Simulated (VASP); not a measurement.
Here is a VASP 6.6.1 calculation.

Contents of POSCAR:

```
AgBr
1.0
    3.6514943730      0.0000000000      0.0000000000
    0.0000000000      3.6514943730      0.0000000000
    0.0000000000      0.0000000000      3.6514943730
Ag Br
1 1
Direct
    0.0000000000      0.0000000000      0.0000000000
    0.5000000000      0.5000000000      0.5000000000
```

File INCAR.step1:

```
PREC = Accurate
ENCUT = 400
EDIFF = 1E-8
ISMEAR = 0
SIGMA = 0.05
LREAL = F
LASPH = T
NELM = 100
ALGO = Normal
LWAVE = T
LCHARG = F
GGA = PE
```

The input INCAR.step2:

```
PREC = Accurate
ENCUT = 400
EDIFF = 1E-8
ISMEAR = 0
SIGMA = 0.05
LREAL = F
LASPH = T
NELM = 1
ALGO = EIGENVAL
LWAVE = F
LCHARG = F
GGA = PE
LHFCALC = T
AEXX = 1.0
ALDAC = 0.0
AGGAC = 0.0
ISTART = 1
PRECFOCK = Fast
```

Contents of INCAR.step3:

```
PREC = Accurate
ENCUT = 400
EDIFF = 1E-8
ISMEAR = 0
SIGMA = 0.05
LREAL = F
LASPH = T
NELM = 1
ALGO = Exact
LWAVE = T
LCHARG = F
GGA = PE
NBANDS = 912
LOPTICS = T
ISTART = 1
```

The input INCAR.step4:

```
PREC = Accurate
ENCUT = 400
EDIFF = 1E-8
ISMEAR = 0
SIGMA = 0.05
LREAL = F
LASPH = T
NELM = 100
ALGO = ACFDT
LWAVE = F
LCHARG = F
GGA = PE
NBANDS = 912
ENCUTGW = 250
NOMEGA = 8
ISTART = 1
PRECFOCK = Fast
```

Contents of KPOINTS:

```
regular mesh
0
Gamma
  4 4 4
```

Potentials or basis: VASP PAW PBE potentials, release 64 (Ag_GW, Br_GW).

Run with:

```console
$ cat potpaw_PBE.64/Ag_GW/POTCAR potpaw_PBE.64/Br_GW/POTCAR > POTCAR
$ cp INCAR.step1 INCAR
$ mpirun -np 1 vasp_std > vasp.out
$ cp INCAR.step2 INCAR
$ mpirun -np 1 vasp_std > vasp.out
$ cp INCAR.step3 INCAR
$ mpirun -np 1 vasp_std > vasp.out
$ cp INCAR.step4 INCAR
$ mpirun -np 1 vasp_std > vasp.out
```

(1) Estimate the RPA correlation energy.

(2) What does it give for the RPA total energy per cell?

(3) What does it give for the RPA correlation energy per cell?

## Answers

(1) -12.269 eV/atom.

(2) -33.660 eV.

(3) -24.537 eV.

Caveat: the k mesh is coarse (spacing up to 0.43 Å⁻¹), so the values aren't converged.

Run time: the VASP run behind this (2 atoms in its input) took 52 min of wall time on one MPI rank of Intel Xeon Platinum 8488C (Sapphire Rapids). The host was shared with other jobs.
